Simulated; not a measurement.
## ⁵³Cr fingerprints of the forms of BaCrO4

All values are calculated (DFT, r2SCAN, plane waves and PAW, scalar-relativistic, 500 eV cutoff), not measured. Q(⁵³Cr) = -150.0 mb, I = 3/2. The cells come from the Materials Project (computed, not necessarily observed phases), with the atoms as given. Forces reach 0.4 eV/Å in them. Spin–orbit coupling is left out, which moves gradients at and beside heavy atoms (Ba) by some per cent and at some sites by far more.

Question: A calculated ⁵³Cr parameter set reads: |C_Q| = 5.60 MHz, η = 0.22. Which structure does it belong to?
A. P2_12_12_1, 24 atoms in the cell run; Cr site: 4 O at 1.64–1.66 Å
B. Pnma, 24 atoms in the cell run; Cr site: 4 O at 1.64–1.65 Å

Answer: B. BaCrO4 in Pnma gives |C_Q| = 5.60 MHz, η = 0.22; there Cr has 4 O at 1.64–1.65 Å. BaCrO4 in P2_12_12_1 gives |C_Q| = 3.18 MHz, η = 0.65; there Cr has 4 O at 1.64–1.66 Å.

Time and hardware: of two timed runs behind this (inputs of 24 atoms), the shorter took 57 s of wall time and the longer 3.5 min, on one thread of Arm Neoverse V1 or Intel Xeon 6975P-C (Granite Rapids). The hosts were shared, and the program was a development build.
